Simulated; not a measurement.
# ZrO2: a point defect seen from the nuclei (La on a Zr site), part 2 of 3

Wanted: the field gradients around La on a Zr site in ZrO2, cell charge -1, before and after the neighbours move. The cell is a supercell built from a COD entry (perhaps calculated rather than measured). Planned: a single point, then a relaxation, then a check of lower_state_search with shift.

DFT, PBE, plane-wave PAW, default files, scalar-relativistic, as far as a step names no other.

## (3) Ions relaxed

Edit input.yaml of step 2 so:

```diff
@@ -69 +69,4 @@
     contact_densities: true
+relax:
+  f_tol: 0.03
+  max_steps: 40
```

Started as:

```sh
$ dft run input.yaml --threads 4 --pin off --max-ram 8192MiB --backend cpu --events-out ev --progress --plain --runs-dir out
```

The program printed:

```text
Warning: output.stress: scf.convergence.dr2_threshold = 1e-7 eV (the SCF's general default) is looser than the 4.8e-9 eV advised for a printed stress (1e-10 eV for each atom of the cell: 48). What an SCF threshold leaves in a stress goes as its square root, and in the free energy as the threshold itself, and one threshold admits the most on a small cell: of the crystals measured, under no hybrid functional and no lock of the moments, on runs that ended without the residual-converged pass, on stresses that held no estimate of that error, the worst erred by over 100 MPa in a component at 1e-7 eV an atom and by under 5 at 1e-10. Every solve of this run answers to scf.convergence.dr2_threshold, and the tensor of one is reported: a single SCF on the reported geometry and on this run's grids (its basis.xc_grid and basis.ecutrho_ratio typed), with scf.convergence.dr2_threshold at 4.8e-9 eV or tighter, prints it and tightens no other solve. Else set scf.convergence.dr2_threshold to 4.8e-9 eV or tighter. The threshold is an SCF's pass mark: one that does not reach it within its budget of iterations ends unconverged, or closes short of it on a stop that the run arms, and scf.convergence.dr2_threshold's page says what that costs each kind of run
Warning: RAYON_NUM_THREADS=4 ignored (pool sized by the plan → 4); use --threads N
La: projections on atomic orbitals take those of the free atom [Kr 4d10] 4f0 5s2 5p6 5d1 6s2, of charge +0.00 (hamiltonian.pseudopotentials.projection_atoms); the dataset's partial waves leave at most 1.9e-5 of an orbital's norm unspanned inside its sphere
Zr, La: output.efg is read without spin–orbit coupling, which moves field gradients at and beside such atoms by some per cent and up to a factor of two; PAW files take it under magnetization.noncollinear and magnetization.spin_orbit
Engine: dft, x86_64-unknown-linux-gnu
Pseudopotentials: kind: paw
Pseudopotential: La, paw, valence charge 11, recommended cutoff 420 eV (normal), La.paw
Pseudopotential: Zr, paw, valence charge 12, recommended cutoff 420 eV (normal), Zr.paw
Pseudopotential: O, paw, valence charge 6, recommended cutoff 420 eV (normal), O.paw
Functional definition: PBE
  parameter kappa = 0.804
  parameter beta = 0.06672455060314922
  exchange = pbe_x(kappa = kappa, mu = beta*pi^2/3)
  correlation = pbe_c(beta = beta)
Crystal: 48 atoms, lattice volume = 563.039 Å³
Basis set: ecut = 420 eV, 11017 PW (Γ), exchange–correlation on 128×120×128 points (8 copies of the dense FFT grid, shifted against one another)
Bands: 240, of which v1, the nominal top of the filled ones, is band 192 counted from 1 (191 counted from 0)
Symmetry: 1 space group operations
Space group: P1 (ITA 1), of the structure as read, at distance tolerance 8.3e-5 Å
k-points: 14 of 27 (time reversal used)
Non-local potential: La, projectors of the file, l = 0: 3, l = 1: 2, l = 2: 2, l = 3: 3
Non-local potential: Zr, projectors of the file, l = 0: 3, l = 1: 2, l = 2: 2, l = 3: 2
Non-local potential: O, projectors of the file, l = 0: 2, l = 1: 2, l = 2: 1
PAW form: soft (Blöchl's): semilocal exchange-correlation on the pseudo side does not see the compensation charge
PAW one-centre angular grid: La, 590 points (default); XC on 64 Gauss nodes
PAW one-centre angular grid: Zr, 590 points (default); XC on 64 Gauss nodes
PAW one-centre angular grid: O, 110 points (default); XC on 64 Gauss nodes
Initial density: superposition of atomic densities (neutral atoms scaled as one to the charged cell's electrons: chi_scale 0, normalization atom), corrected by the library's trained network
Initial wavefunctions: pseudopotential atomic-orbital guess
Functional: x = pbe(κ = 0.804, μ = 0.2195149727645171), c = pbe(β = 0.06672455060314922)
SCF iter   1: F=—  HF=-87233.252394 eV  |F-HF|=—  |Δ(HF+E_count)|=         —  Δρ=6.22e-3  dr2=1.49e-1  ethr=1.77e-3  ⟨swp⟩=5.0  Hψ=12161  notcnv=0  defer=444
preconditioner: auto → Resta (q_TF=auto, 2.560 Å⁻¹)  ε∞=4.2  [insulator: Δε(μ)=3.003 eV  Ē_g=16.581 eV  σ=0.010 eV  W_gap=1.00  n_scr=160 (ndim 8)  ℏωp=29.4 eV  f_vac=0.029  D(μ)=0.00/eV (n_scr^D=0)  ε∞_Penn≈4.2]
SCF iter   2: F=—  HF=-87233.225115 eV  |F-HF|=—  |Δ(HF+E_count)|=   2.73e-2  Δρ=2.54e-3  dr2=2.39e-2  ethr=3.88e-5  ⟨swp⟩=2.0  Hψ=5316  notcnv=0  defer=591
SCF iter   3: F=—  HF=-87233.224970 eV  |F-HF|=—  |Δ(HF+E_count)|=   1.45e-4  Δρ=1.24e-3  dr2=6.73e-3  ethr=6.22e-6  ⟨swp⟩=2.1  Hψ=5392  notcnv=0  defer=591
SCF iter   4: F=—  HF=-87233.225496 eV  |F-HF|=—  |Δ(HF+E_count)|=   5.26e-4  Δρ=2.83e-4  dr2=4.54e-4  ethr=1.75e-6  ⟨swp⟩=3.1  Hψ=5539  notcnv=0  defer=591
SCF iter   5: F=—  HF=-87233.225735 eV  |F-HF|=—  |Δ(HF+E_count)|=   2.38e-4  Δρ=2.61e-4  dr2=3.51e-4  ethr=1.18e-7  ⟨swp⟩=2.0  Hψ=4603  notcnv=0  defer=591
SCF iter   6: F=-87233.225711 eV  HF=-87233.225698 eV  |F-HF|=1.29e-5  |Δ(HF+E_count)|=   3.63e-5  Δρ=4.60e-5  dr2=1.09e-5  ethr=5.86e-9  ⟨swp⟩=3.0  Hψ=11379  notcnv=0
SCF 1 converged in 6 iterations: F = -87233.225711 eV  dr2 = 1.09e-5
relax step   1: F+E_penalty+E_count = -87233.22571131 eV  Δ(F+E_penalty+E_count) = +0.000e0 eV  max|allowed force component| = 4.815e0 eV/Å  Δτ_max = 0.0000 Å  (6 SCF iters, dr2 threshold 2.25e-5 eV, accepted)
Initial density: handed on by an earlier stage of this run
Initial wavefunctions: those handed on with the density
iter 1 solved again at ethr=1.85e-4 eV; its pass at ethr=3.10e-3 eV (dr2=7.09e-1 eV) is discarded
SCF iter   1: F=—  HF=-87236.042169 eV  |F-HF|=—  |Δ(HF+E_count)|=         —  Δρ=8.90e-3  dr2=7.25e-1  ethr=1.85e-4  ⟨swp⟩=1.8  Hψ=10995  notcnv=0  defer=588
preconditioner: auto → Resta (q_TF=auto, 2.560 Å⁻¹)  ε∞=4.1  [insulator: Δε(μ)=3.654 eV  Ē_g=16.686 eV  σ=0.010 eV  W_gap=1.00  n_scr=160 (ndim 8)  ℏωp=29.4 eV  f_vac=0.025  D(μ)=0.00/eV (n_scr^D=0)  ε∞_Penn≈4.1]
SCF iter   2: F=—  HF=-87235.871131 eV  |F-HF|=—  |Δ(HF+E_count)|=   1.71e-1  Δρ=4.12e-3  dr2=1.51e-1  ethr=1.85e-4  ⟨swp⟩=3.1  Hψ=5413  notcnv=0  defer=588
SCF iter   3: F=—  HF=-87235.838715 eV  |F-HF|=—  |Δ(HF+E_count)|=   3.24e-2  Δρ=2.03e-3  dr2=1.92e-2  ethr=3.94e-5  ⟨swp⟩=3.9  Hψ=5434  notcnv=0  defer=588
SCF iter   4: F=—  HF=-87235.834223 eV  |F-HF|=—  |Δ(HF+E_count)|=   4.49e-3  Δρ=5.50e-4  dr2=1.49e-3  ethr=4.99e-6  ⟨swp⟩=2.1  Hψ=5275  notcnv=0  defer=588
SCF iter   5: F=—  HF=-87235.834037 eV  |F-HF|=—  |Δ(HF+E_count)|=   1.86e-4  Δρ=1.58e-4  dr2=1.54e-4  ethr=3.87e-7  ⟨swp⟩=2.0  Hψ=5334  notcnv=0  defer=588
SCF iter   6: F=-87235.834021 eV  HF=-87235.834033 eV  |F-HF|=1.18e-5  |Δ(HF+E_count)|=   4.27e-6  Δρ=7.77e-5  dr2=3.52e-5  ethr=2.60e-8  ⟨swp⟩=2.0  Hψ=10676  notcnv=0
SCF 2 converged in 6 iterations: F = -87235.834021 eV  dr2 = 3.52e-5
relax step   2: F+E_penalty+E_count = -87235.83402087 eV  Δ(F+E_penalty+E_count) = -2.608e0 eV  max|allowed force component| = 7.577e-1 eV/Å  Δτ_max = 0.1998 Å  (6 SCF iters, dr2 threshold 1.00e-4 eV, accepted)
SCF iter   1: F=—  HF=-87235.998875 eV  |F-HF|=—  |Δ(HF+E_count)|=         —  Δρ=3.61e-3  dr2=4.65e-2  ethr=2.56e-4  ⟨swp⟩=4.2  Hψ=6640  notcnv=0  defer=587
preconditioner: auto → Resta (q_TF=auto, 2.560 Å⁻¹)  ε∞=4.1  [insulator: Δε(μ)=3.716 eV  Ē_g=16.663 eV  σ=0.010 eV  W_gap=1.00  n_scr=160 (ndim 8)  ℏωp=29.4 eV  f_vac=0.024  D(μ)=0.00/eV (n_scr^D=0)  ε∞_Penn≈4.1]
SCF iter   2: F=—  HF=-87235.993585 eV  |F-HF|=—  |Δ(HF+E_count)|=   5.29e-3  Δρ=1.85e-3  dr2=1.10e-2  ethr=1.21e-5  ⟨swp⟩=2.0  Hψ=5335  notcnv=0  defer=587
SCF iter   3: F=—  HF=-87235.992899 eV  |F-HF|=—  |Δ(HF+E_count)|=   6.86e-4  Δρ=9.03e-4  dr2=3.55e-3  ethr=2.85e-6  ⟨swp⟩=2.7  Hψ=4670  notcnv=0  defer=587
SCF iter   4: F=—  HF=-87235.992434 eV  |F-HF|=—  |Δ(HF+E_count)|=   4.65e-4  Δρ=1.61e-4  dr2=1.47e-4  ethr=9.23e-7  ⟨swp⟩=2.0  Hψ=4565  notcnv=0  defer=587
SCF iter   5: F=-87235.992469 eV  HF=-87235.992470 eV  |F-HF|=5.33e-7  |Δ(HF+E_count)|=   3.62e-5  Δρ=5.13e-5  dr2=1.31e-5  ethr=9.34e-9  ⟨swp⟩=3.0  Hψ=11773  notcnv=0
SCF 3 converged in 5 iterations: F = -87235.992469 eV  dr2 = 1.31e-5
relax step   3: F+E_penalty+E_count = -87235.99246921 eV  Δ(F+E_penalty+E_count) = -1.584e-1 eV  max|allowed force component| = 2.252e-1 eV/Å  Δτ_max = 0.0692 Å  (5 SCF iters, dr2 threshold 3.59e-5 eV, accepted)
[... 9 lines left out ...]
relax step   4: F+E_penalty+E_count = -87236.07697300 eV  Δ(F+E_penalty+E_count) = -8.450e-2 eV  max|allowed force component| = 2.921e-1 eV/Å  Δτ_max = 0.2000 Å  (7 SCF iters, dr2 threshold 3.17e-6 eV, accepted)
[... 8 lines left out ...]
relax step   5: F+E_penalty+E_count = -87236.10481047 eV  Δ(F+E_penalty+E_count) = -2.784e-2 eV  max|allowed force component| = 8.914e-2 eV/Å  Δτ_max = 0.0711 Å  (6 SCF iters, dr2 threshold 7.54e-6 eV, accepted)
SCF iter   1: F=—  HF=-87236.107827 eV  |F-HF|=—  |Δ(HF+E_count)|=         —  Δρ=6.88e-4  dr2=1.85e-3  ethr=3.68e-6  ⟨swp⟩=3.0  Hψ=5978  notcnv=0  defer=588
preconditioner: auto → Resta (q_TF=auto, 2.560 Å⁻¹)  ε∞=4.1  [insulator: Δε(μ)=3.710 eV  Ē_g=16.609 eV  σ=0.010 eV  W_gap=1.00  n_scr=160 (ndim 8)  ℏωp=29.4 eV  f_vac=0.019  D(μ)=0.00/eV (n_scr^D=0)  ε∞_Penn≈4.1]
SCF iter   2: F=—  HF=-87236.107620 eV  |F-HF|=—  |Δ(HF+E_count)|=   2.07e-4  Δρ=3.62e-4  dr2=4.77e-4  ethr=4.81e-7  ⟨swp⟩=2.0  Hψ=5248  notcnv=0  defer=588
SCF iter   3: F=—  HF=-87236.107614 eV  |F-HF|=—  |Δ(HF+E_count)|=   6.71e-6  Δρ=1.91e-4  dr2=1.66e-4  ethr=1.24e-7  ⟨swp⟩=2.0  Hψ=4601  notcnv=0  defer=588
SCF iter   4: F=—  HF=-87236.107589 eV  |F-HF|=—  |Δ(HF+E_count)|=   2.48e-5  Δρ=3.29e-5  dr2=5.47e-6  ethr=4.33e-8  ⟨swp⟩=2.0  Hψ=4601  notcnv=0  defer=588
SCF iter   5: F=—  HF=-87236.106925 eV  |F-HF|=—  |Δ(HF+E_count)|=   6.64e-4  Δρ=1.10e-5  dr2=5.63e-7  ethr=1.42e-9  ⟨swp⟩=2.0  Hψ=4415  notcnv=0  defer=588
SCF iter   6: F=—  HF=-87236.106925 eV  |F-HF|=—  |Δ(HF+E_count)|=   1.71e-7  Δρ=6.68e-6  dr2=2.06e-7  ethr=2.60e-11  ⟨swp⟩=4.0  Hψ=11478  notcnv=0
SCF iter   7: F=-87236.106925 eV  HF=-87236.106925 eV  |F-HF|=8.63e-9  |Δ(HF+E_count)|=   8.98e-9  Δρ=1.36e-6  dr2=1.01e-8  ethr=2.60e-11  ⟨swp⟩=3.8  Hψ=8160  notcnv=0
SCF 6 converged in 7 iterations: F = -87236.106925 eV  dr2 = 1.01e-8
relax step   6: F+E_penalty+E_count = -87236.10692484 eV  Δ(F+E_penalty+E_count) = -2.114e-3 eV  max|allowed force component| = 2.735e-2 eV/Å  Δτ_max = 0.0177 Å  (7 SCF iters, accepted)
NSCF: frozen V_eff on 14 k-points
the band table was solved once a step of the walk had ended and its energy, with any forces and stress, was formed, with the checks that follow a solve (14157 applications of the Hamiltonian). They found nothing against the state; the energy, forces and stress were not computed again (output.eigenvalues in the input reference)
SCF converged after 7 iterations
Free energy (F): -87236.106925 eV
Harris-Foulkes:  -87236.106925 eV  (|F-HF|=8.63e-9)
Internal energy: -87236.106925 eV  (E = F + TS)
E sigma→0 (E₀):  -87236.106925 eV
Fermi energy:    12.531302 eV
--- Per-component energies (eV) ---
[... 15 lines left out ...]
--- Forces (eV/Å), atoms counted from 1 ---
  atom   1  La    -0.00613346     0.02734799     0.00274236
  atom   2  Zr     0.00142541    -0.00375840     0.00131249
  atom   3  Zr    -0.00664532    -0.01123955    -0.00062008
  atom   4  Zr    -0.00423507     0.00427135    -0.01024388
  atom   5  Zr    -0.00439626     0.00225405    -0.00434136
  atom   6  Zr    -0.01167427    -0.02017501    -0.00362682
[... 42 lines left out ...]
  max |Σ_I F_I| component: 4.34e-5 eV/Å
--- Stress (GPa, compression-positive) ---
        7.064161      -0.667115       0.650279
       -0.667115       9.434304       0.137172
        0.650279       0.137172       5.404873
  P = ⅓ Tr σ = 7.3011 GPa (73.011 kbar)
--- PAW observables at the nuclei: V_zz in 10²¹ V/m², potentials from the cell's mean, atoms counted from 1 ---
  atom   1  La V_zz =   +13.955595   η = 0.6522   by run symmetry: allowed   C_q = +69.5136 MHz
            electrostatic potential = -9878.919738 V   contact ρ = 2247079.643105 e/Å³
  atom   2  Zr V_zz =    +6.043598   η = 0.6538   by run symmetry: allowed   C_q = -25.7195 MHz
            electrostatic potential = -5925.818015 V   contact ρ = 490528.460935 e/Å³
  atom   3  Zr V_zz =    +6.035472   η = 0.3353   by run symmetry: allowed   C_q = -25.6849 MHz
            electrostatic potential = -5925.764608 V   contact ρ = 490528.179881 e/Å³
  atom   4  Zr V_zz =    +4.995052   η = 0.6460   by run symmetry: allowed   C_q = -21.2573 MHz
            electrostatic potential = -5925.732787 V   contact ρ = 490528.233186 e/Å³
  atom   5  Zr V_zz =    +3.438473   η = 0.5859   by run symmetry: allowed   C_q = -14.6330 MHz
            electrostatic potential = -5925.757268 V   contact ρ = 490528.086223 e/Å³
  atom   6  Zr V_zz =    -8.200940   η = 0.4106   by run symmetry: allowed   C_q = +34.9004 MHz
            electrostatic potential = -5925.893467 V   contact ρ = 490528.657190 e/Å³
  atom   7  Zr V_zz =    +5.655031   η = 0.5134   by run symmetry: allowed   C_q = -24.0659 MHz
            electrostatic potential = -5925.766653 V   contact ρ = 490528.224928 e/Å³
  atom   8  Zr V_zz =    -7.499920   η = 0.8076   by run symmetry: allowed   C_q = +31.9171 MHz
            electrostatic potential = -5925.933714 V   contact ρ = 490528.007654 e/Å³
  atom   9  Zr V_zz =    +6.375020   η = 0.6473   by run symmetry: allowed   C_q = -27.1299 MHz
            electrostatic potential = -5925.947590 V   contact ρ = 490528.337349 e/Å³
  atom  10  Zr V_zz =    +4.451457   η = 0.2208   by run symmetry: allowed   C_q = -18.9439 MHz
            electrostatic potential = -5925.749722 V   contact ρ = 490528.387152 e/Å³
  atom  11  Zr V_zz =    +5.883614   η = 0.3806   by run symmetry: allowed   C_q = -25.0387 MHz
            electrostatic potential = -5925.859172 V   contact ρ = 490528.146457 e/Å³
  atom  12  Zr V_zz =    -6.736614   η = 0.9235   by run symmetry: allowed   C_q = +28.6687 MHz
            electrostatic potential = -5925.951245 V   contact ρ = 490528.637627 e/Å³
  atom  13  Zr V_zz =    +6.662270   η = 0.7221   by run symmetry: allowed   C_q = -28.3524 MHz
            electrostatic potential = -5926.005285 V   contact ρ = 490528.690124 e/Å³
  atom  14  Zr V_zz =    +8.242424   η = 0.5368   by run symmetry: allowed   C_q = -35.0770 MHz
            electrostatic potential = -5925.993794 V   contact ρ = 490528.016074 e/Å³
  atom  15  Zr V_zz =    +6.716492   η = 0.3051   by run symmetry: allowed   C_q = -28.5831 MHz
            electrostatic potential = -5925.852544 V   contact ρ = 490528.420626 e/Å³
  atom  16  Zr V_zz =    +5.693744   η = 0.6867   by run symmetry: allowed   C_q = -24.2306 MHz
            electrostatic potential = -5925.841358 V   contact ρ = 490528.493486 e/Å³
  atom  17  O  V_zz =    -1.325166   η = 0.8084   by run symmetry: allowed   C_q = +0.8196 MHz
            electrostatic potential = -627.644840 V   contact ρ = 2156.477815 e/Å³
  atom  18  O  V_zz =    -0.771989   η = 0.7846   by run symmetry: allowed   C_q = +0.4775 MHz
            electrostatic potential = -627.629422 V   contact ρ = 2156.469628 e/Å³
  atom  19  O  V_zz =    -2.576256   η = 0.2787   by run symmetry: allowed   C_q = +1.5935 MHz
            electrostatic potential = -627.912042 V   contact ρ = 2156.751147 e/Å³
  atom  20  O  V_zz =    +1.301166   η = 0.8446   by run symmetry: allowed   C_q = -0.8048 MHz
            electrostatic potential = -627.713525 V   contact ρ = 2156.499841 e/Å³
  atom  21  O  V_zz =    -1.743598   η = 0.2073   by run symmetry: allowed   C_q = +1.0785 MHz
            electrostatic potential = -627.905793 V   contact ρ = 2156.751138 e/Å³
  atom  22  O  V_zz =    -1.312437   η = 0.8966   by run symmetry: allowed   C_q = +0.8118 MHz
            electrostatic potential = -627.726640 V   contact ρ = 2156.503019 e/Å³
  atom  23  O  V_zz =    -1.233729   η = 0.8928   by run symmetry: allowed   C_q = +0.7631 MHz
            electrostatic potential = -627.739959 V   contact ρ = 2156.537037 e/Å³
  atom  24  O  V_zz =    -1.420296   η = 0.8599   by run symmetry: allowed   C_q = +0.8785 MHz
            electrostatic potential = -627.686875 V   contact ρ = 2156.537946 e/Å³
  atom  25  O  V_zz =    -3.051378   η = 0.2934   by run symmetry: allowed   C_q = +1.8873 MHz
            electrostatic potential = -627.915317 V   contact ρ = 2156.696738 e/Å³
  atom  26  O  V_zz =    -0.924254   η = 0.7553   by run symmetry: allowed   C_q = +0.5717 MHz
            electrostatic potential = -627.694754 V   contact ρ = 2156.466899 e/Å³
  atom  27  O  V_zz =    +1.580433   η = 0.4471   by run symmetry: allowed   C_q = -0.9775 MHz
            electrostatic potential = -627.690025 V   contact ρ = 2156.467991 e/Å³
  atom  28  O  V_zz =    +1.076787   η = 0.8604   by run symmetry: allowed   C_q = -0.6660 MHz
            electrostatic potential = -627.584485 V   contact ρ = 2156.496325 e/Å³
  atom  29  O  V_zz =    -1.503153   η = 0.9577   by run symmetry: allowed   C_q = +0.9297 MHz
            electrostatic potential = -627.864818 V   contact ρ = 2156.688316 e/Å³
  atom  30  O  V_zz =    -0.999473   η = 0.9944   by run symmetry: allowed   C_q = +0.6182 MHz
            electrostatic potential = -627.732885 V   contact ρ = 2156.511562 e/Å³
  atom  31  O  V_zz =    -1.117093   η = 0.7351   by run symmetry: allowed   C_q = +0.6909 MHz
            electrostatic potential = -627.693747 V   contact ρ = 2156.457372 e/Å³
  atom  32  O  V_zz =    -1.247604   η = 0.4730   by run symmetry: allowed   C_q = +0.7717 MHz
            electrostatic potential = -627.811953 V   contact ρ = 2156.793099 e/Å³
  atom  33  O  V_zz =    -1.083572   η = 0.9479   by run symmetry: allowed   C_q = +0.6702 MHz
            electrostatic potential = -628.522217 V   contact ρ = 2157.402663 e/Å³
  atom  34  O  V_zz =    +1.408096   η = 0.6192   by run symmetry: allowed   C_q = -0.8709 MHz
            electrostatic potential = -628.094203 V   contact ρ = 2156.877076 e/Å³
  atom  35  O  V_zz =    -1.166564   η = 0.7859   by run symmetry: allowed   C_q = +0.7215 MHz
            electrostatic potential = -628.113671 V   contact ρ = 2156.837441 e/Å³
  atom  36  O  V_zz =    +1.251675   η = 0.9409   by run symmetry: allowed   C_q = -0.7742 MHz
            electrostatic potential = -628.131569 V   contact ρ = 2156.830398 e/Å³
  atom  37  O  V_zz =    +1.283553   η = 0.9903   by run symmetry: allowed   C_q = -0.7939 MHz
            electrostatic potential = -628.097363 V   contact ρ = 2156.824343 e/Å³
  atom  38  O  V_zz =    -2.737287   η = 0.7396   by run symmetry: allowed   C_q = +1.6931 MHz
            electrostatic potential = -628.430293 V   contact ρ = 2157.382511 e/Å³
  atom  39  O  V_zz =    +1.510012   η = 0.4542   by run symmetry: allowed   C_q = -0.9340 MHz
            electrostatic potential = -628.180119 V   contact ρ = 2156.846288 e/Å³
  atom  40  O  V_zz =    -1.718232   η = 0.7605   by run symmetry: allowed   C_q = +1.0628 MHz
            electrostatic potential = -628.124781 V   contact ρ = 2156.816587 e/Å³
  atom  41  O  V_zz =    -1.769229   η = 0.6253   by run symmetry: allowed   C_q = +1.0943 MHz
            electrostatic potential = -628.155669 V   contact ρ = 2156.845615 e/Å³
  atom  42  O  V_zz =    +0.880910   η = 0.7635   by run symmetry: allowed   C_q = -0.5449 MHz
            electrostatic potential = -628.102021 V   contact ρ = 2156.834373 e/Å³
  atom  43  O  V_zz =    -1.882439   η = 0.9737   by run symmetry: allowed   C_q = +1.1643 MHz
            electrostatic potential = -628.315797 V   contact ρ = 2156.848302 e/Å³
  atom  44  O  V_zz =    -0.907903   η = 0.7789   by run symmetry: allowed   C_q = +0.5616 MHz
            electrostatic potential = -628.251230 V   contact ρ = 2156.830183 e/Å³
  atom  45  O  V_zz =    +1.372023   η = 0.8705   by run symmetry: allowed   C_q = -0.8486 MHz
            electrostatic potential = -628.107048 V   contact ρ = 2156.816819 e/Å³
  atom  46  O  V_zz =    +1.767214   η = 0.8334   by run symmetry: allowed   C_q = -1.0931 MHz
            electrostatic potential = -628.390288 V   contact ρ = 2157.256304 e/Å³
  atom  47  O  V_zz =    +1.393863   η = 0.9679   by run symmetry: allowed   C_q = -0.8621 MHz
            electrostatic potential = -628.167979 V   contact ρ = 2156.834403 e/Å³
  atom  48  O  V_zz =    -1.148190   η = 0.9470   by run symmetry: allowed   C_q = +0.7102 MHz
            electrostatic potential = -628.098651 V   contact ρ = 2156.816942 e/Å³
--- Band table (eV; the first three rows and the last of 14) ---
[... 4 lines left out ...]
--- Relaxed structure (6 steps of the walk, 6 accepted, 0 SCFs on fresh bases) ---
  F+E_penalty+E_count = -87236.10692484 eV   max|allowed force component| = 2.735e-2 eV/Å
  atoms:
[... 48 lines left out ...]
--- Löwdin populations: 48 sites ---
  site symbol       q [e]
[... 48 lines left out ...]
  spilling = 0.004108 (of n_electrons = 384.000000)
```

Wall time 3.4 min (4 threads of AMD EPYC 9R14 (Zen 4), shared host); peak memory 4.1 GiB.

Relaxation path:

```tsv
step	energy change (eV)	largest force component (eV/Å)
1	0.0000	4.815
2	-2.6083	0.758
3	-2.7668	0.225
4	-2.8513	0.292
5	-2.8791	0.089
6	-2.8812	0.027
```

Largest displacement: 0.348 Å (atom 38, O); mean 0.091 Å.

The run ends with gap on the mesh 3.71 eV, largest force 0.028 eV/Å, pressure 7.3 GPa.

Beside the values of step 2 (V_zz in 10²¹ V/m²; 13 of 48 rows, with the four largest changes of size):

```tsv
site	atoms	V_zz, PBE	V_zz, PBE relaxed	η, PBE	η, PBE relaxed
La	1	12.40	13.96	0.05	0.65
O33	33	1.41	-1.08	0.60	0.95
O38	38	-2.64	-2.74	0.59	0.74
O19	19	-2.88	-2.58	0.38	0.28
O46	46	-2.92	1.77	0.56	0.83
O21	21	-2.98	-1.74	0.27	0.21
O32	32	-1.45	-1.25	0.65	0.47
O25	25	-3.66	-3.05	0.28	0.29
Zr9	9	5.35	6.38	0.11	0.65
Zr14	14	5.42	8.24	0.09	0.54
Zr8	8	5.44	-7.50	0.19	0.81
Zr6	6	4.91	-8.20	0.45	0.41
Zr15	15	5.12	6.72	0.42	0.31
```

The printed gradients, by site: 12 of 48, those nearest the defect, the farthest of each element and the two largest gradients.

```tsv
site	atoms	distance from the defect (Å)	V_zz (10²¹ V/m²)	η	C_Q (MHz)
La	1	0.00	13.96	0.65	69.5 (¹³⁹La)
O38	38	2.24	-2.74	0.74	1.69 (¹⁷O)
O33	33	2.27	-1.08	0.95	0.670 (¹⁷O)
O19	19	2.30	-2.58	0.28	1.59 (¹⁷O)
O32	32	2.40	-1.25	0.47	0.772 (¹⁷O)
O46	46	2.41	1.77	0.83	-1.09 (¹⁷O)
O21	21	2.43	-1.74	0.21	1.08 (¹⁷O)
O25	25	2.44	-3.05	0.29	1.89 (¹⁷O)
Zr9	9	3.40	6.38	0.65	-27.1 (⁹¹Zr)
Zr14	14	3.53	8.24	0.54	-35.1 (⁹¹Zr)
Zr2	2	5.26	6.04	0.65	-25.7 (⁹¹Zr)
O37	37	5.47	1.28	0.99	-0.794 (¹⁷O)
```

Direction of the V_zz axis (Cartesian unit vector):

```tsv
site	atom	x	y	z
La	1	-0.56	-0.13	0.82
Zr2	2	-0.39	-0.01	0.92
Zr3	3	-0.50	0.03	0.87
Zr4	4	-0.39	-0.13	0.91
Zr5	5	-0.51	-0.05	0.86
Zr6	6	0.27	0.96	0.02
Zr7	7	-0.30	-0.17	0.94
Zr8	8	0.86	-0.43	0.29
Zr9	9	0.74	-0.20	-0.64
Zr10	10	-0.37	-0.12	0.92
```

The sizes of the gradients above 0.15 moved by 20 % in the median, 67 % at the site that moves most (small gradients counted from 0.15; Zr6, 4.91 to -8.20), with a change of sign at O33, O46, Zr12 and others.

(Part 2 of 3 ends here.)
